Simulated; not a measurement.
# Sr2RuO4: one cell, many SCF starts, part 2 of 2

Aim: see which self-consistent states Sr2RuO4 reaches from different starts at one fixed geometry, and which of them is lowest. System: Sr2RuO4, its experimental structure (space group I4/mmm); the cell holds 7 atoms. Source: COD entry 2001493; the sample's temperature and pressure aren't taken into account.

DFT PBE, PAW, plane waves, scalar-relativistic. The steps go on from the part before.

## (6) Moments + scaled by 0.4, plain SCF

The input, input.yaml:

```yaml
crystal:
  lattice:
    - [-1.93015, 1.93015, 6.3645]
    - [1.93015, -1.93015, 6.3645]
    - [1.93015, 1.93015, -6.3645]
  atoms:
    - { symbol: Sr, position: [0.14684, 0.14684, 0.0] }
    - { symbol: Sr, position: [0.85316, 0.85316, 0.0] }
    - { symbol: Ru, position: [0.5, 0.5, 0.0], spin: 0.8 }
    - { symbol: O, position: [0.5, 0.0, 0.5] }
    - { symbol: O, position: [0.0, 0.5, 0.5] }
    - { symbol: O, position: [0.3381, 0.3381, 0.0] }
    - { symbol: O, position: [0.6619, 0.6619, 0.0] }
magnetization:
  spin_polarized: true
hamiltonian:
  xc: pbe
  pseudopotentials: { kind: paw }
basis:
  ecutwfc: 420
kpoints:
  mp_grid: { grid: [5, 5, 7] }
scf:
  occupations: { method: fermi_dirac, width: 0.03 }
  lower_state_search: "off"
output:
  forces: true
  stress: true
```

Command:

```
> dft run input.yaml --threads 2 --pin off --max-ram 5120MiB --backend cpu --events-out ev --progress --plain --runs-dir out
```

Log (excerpt; [...] marks lines left out):

```text
[... 25 lines as in an earlier run ...]
Starting moments: Σ|m| = 0.8 μB on 1 of 7 sites
[... 2 lines as in an earlier run ...]
SCF iter   1: F=—  HF=-15254.763434 eV  |F-HF|=—  |Δ(HF+E_count)|=         —  Δρ=1.23e-1 (↑1.23e-1 ↓9.77e-2)  dr2=1.46e2  dr2_m=1.82e-1  M=0.355 μB ∫|m|=0.407 μB  β_m=0.30  ethr=3.10e-3  ⟨swp⟩=10.0  Hψ=21863  notcnv=0
[...]
[... 1 line as in an earlier run ...]
[...]
spin-set hold released at iteration 11 (site moments contracting): the magnetisation degrees of freedom join the quasi-Newton model from the next iteration; the mixer history was flushed
[...]
SCF iter  21: F=-15241.606037 eV  HF=-15241.606037 eV  |F-HF|=4.51e-10  |Δ(HF+E_count)|=  9.70e-10  Δρ=3.72e-7 (↑3.46e-7 ↓3.72e-7)  dr2=5.95e-10  dr2_m=5.22e-11  M=0.573 μB ∫|m|=0.586 μB  ethr=7.32e-12  ⟨swp⟩=1.2  Hψ=11855  notcnv=0
[...]
SCF converged after 21 iterations
Magnetization: 0.5726 μB (30.2863 up, 29.7137 down)
Absolute magnetization: 0.5870 μB (∫|ρ↑−ρ↓|, with the PAW one-centre terms)
Spin contamination: 0.0009 ħ² per cell (⟨S²⟩ above its minimum at these occupations)
Per-site moments (μB) at R_I (Å): [(0.0009422285128929789, 1.00425127275), (0.0009422285128929803, 1.00425127275), (0.29798361661355316, 0.796186875), (0.06804328817736356, 0.796186875), (0.06804328817736342, 0.796186875), (0.0026738981083143233, 0.8500903537499999), [...]
Free energy (F): -15241.606037 eV
[...]
E sigma→0 (E₀):  -15241.601731 eV
Entropy (-TS):   -0.008613 eV (-1.230 meV/atom)
Fermi energy:    11.609871 eV
[... 29 lines left out: energy terms, forces, stress ...]
```

It took 19 s on 2 threads of Intel Xeon Platinum 8488C (Sapphire Rapids), shared host; peak memory 0.58 GiB.

The run ends in the same state as step 2 (ferromagnetic); it took 21 iterations.

## (7) Usual moment, spin not held back in the first iterations, no switch to direct minimisation

Changes to input.yaml since step 6:

```diff
@@ -8,3 +8,3 @@
     - { symbol: Sr, position: [0.85316, 0.85316, 0.0] }
-    - { symbol: Ru, position: [0.5, 0.5, 0.0], spin: 0.8 }
+    - { symbol: Ru, position: [0.5, 0.5, 0.0], spin: 2.0 }
     - { symbol: O, position: [0.5, 0.0, 0.5] }
@@ -25,2 +25,4 @@
   lower_state_search: "off"
+  algorithm: density_mixing
+  mixing: { spin_hold: "off" }
 output:
@@ -28 +30,5 @@
   stress: true
+  write_density: true
+  write_potential: true
+  elf: true
+  volumetric_format: npy
```

Command:

```
> dft run input.yaml --threads 2 --pin off --max-ram 5120MiB --backend cpu --events-out ev --progress --plain --runs-dir out
```

Log (excerpt; [...] marks lines left out):

```text
[... 25 lines as in an earlier run ...]
Starting moments: Σ|m| = 2 μB on 1 of 7 sites
[... 2 lines as in an earlier run ...]
SCF iter   1: F=—  HF=-15254.498427 eV  |F-HF|=—  |Δ(HF+E_count)|=         —  Δρ=1.42e-1 (↑1.42e-1 ↓7.63e-2)  dr2=1.39e2  dr2_m=1.27e0  M=0.701 μB ∫|m|=0.840 μB  β_m=0.30  ethr=3.10e-3  ⟨swp⟩=10.1  Hψ=21949  notcnv=0
[...]
[... 1 line as in an earlier run ...]
[...]
SCF iter  16: F=-15241.606037 eV  HF=-15241.606037 eV  |F-HF|=4.23e-9  |Δ(HF+E_count)|=   9.50e-9  Δρ=1.77e-6 (↑1.69e-6 ↓1.77e-6)  dr2=1.08e-8  dr2_m=2.59e-10  M=0.573 μB ∫|m|=0.586 μB  ethr=7.87e-11  ⟨swp⟩=6.3  Hψ=25258  notcnv=0
[...]
SCF converged after 16 iterations
Magnetization: 0.5727 μB (30.2864 up, 29.7136 down)
Absolute magnetization: 0.5872 μB (∫|ρ↑−ρ↓|, with the PAW one-centre terms)
Spin contamination: 0.0009 ħ² per cell (⟨S²⟩ above its minimum at these occupations)
Per-site moments (μB) at R_I (Å): [(0.0009424095163505185, 1.00425127275), (0.0009424095163505566, 1.00425127275), (0.29804425922710215, 0.796186875), (0.0680541023496388, 0.796186875), (0.06805410234963877, 0.796186875), (0.0026751942735481937, 0.8500903537499999), [...]
Free energy (F): -15241.606037 eV
[...]
E sigma→0 (E₀):  -15241.601731 eV
Entropy (-TS):   -0.008613 eV (-1.230 meV/atom)
Fermi energy:    11.609856 eV
[... 34 lines left out: energy terms, forces, stress, bands ...]
```

Wall time 22 s (2 threads of Intel Xeon Platinum 8488C (Sapphire Rapids), shared host); peak memory 0.6 GiB.

This is the state of step 2 again (ferromagnetic), after 16 iterations.

## (8) Comparing the starts

```tsv
step	iterations	state	moments of Ru3 (μB)	total (μB)	gap (eV)	pressure (GPa)	above lowest (meV/atom)
2	18	1	0.30	0.57	none	3.5	0.0
3	8	2	0.00	0.00	none	3.4	1.1
4	19	1	0.30	0.57	none	3.5	0.0
5	24	1	0.30	0.57	none	3.5	0.0
6	21	1	0.30	0.57	none	3.5	0.0
7	16	1	0.30	0.57	none	3.5	0.0
```

States are numbered from the lowest. Starts by step: 2 usual moment, plain SCF; 3 no spin polarisation; 4 spin on, no moments given (the program may seed its own), plain SCF; 5 usual moment scaled by 0.1, plain SCF; 6 moments + scaled by 0.4, plain SCF; 7 usual moment, spin not held back in the first iterations, no switch to direct minimisation.

The 6 runs of this session took 2 min in all, from 6.6 s to 29 s each.

Decimal logarithm of the largest residual (eV) by iteration, counted through all cycles of a run:

```tsv
iteration	step 2	step 3	step 4	step 5	step 6	step 7
1	2.1	-2.6	1.8	2.2	2.2	2.1
2	1.0	-2.8	0.9	1.0	1.0	1.0
3	0.7	-3.6	0.5	0.7	0.7	0.6
4	-0.1	-4.3	0.4	0.0	-0.1	-0.1
5	-0.7	-4.7	-0.4	-0.7	-0.7	-0.7
7	-1.2	-5.9	-1.0	-1.4	-1.4	-1.7
9	-2.3	-	-2.6	-2.6	-2.6	-3.1
11	-3.7	-	-2.9	-3.2	-4.0	-5.1
14	-5.5	-	-5.0	-3.7	-5.3	-6.2
16	-7.1	-	-6.8	-3.7	-6.6	-8.0
18	-8.5	-	-8.6	-4.5	-7.1	-
20	-	-	-	-5.7	-8.4	-
22	-	-	-	-7.7	-	-
24	-	-	-	-8.7	-	-
```

## (9) Outcome

This closing draws on all 2 parts.

| quantity | value |
| --- | --- |
| distinct states | 2 from 6 converged runs |
| lowest state from plain starts | ferromagnetic |
| its moments | Ru3 0.30 μB |
| total moment | 0.57 μB per cell |
| gap on the k-mesh | none |
| pressure | 3.5 GPa |
| largest force | 0.297 eV/Å |
| next state | non-magnetic (no spin polarisation), 1.1 meV/atom higher |

**Reading.** Distinct end states: 2, from 6 converged runs. Switching spin polarisation off costs 1.1 meV/atom in free energy, smearing entropy included. These are lowest states among those tried, not proven ground states. The mesh has less symmetry than the lattice, which lowers the symmetry of the run.
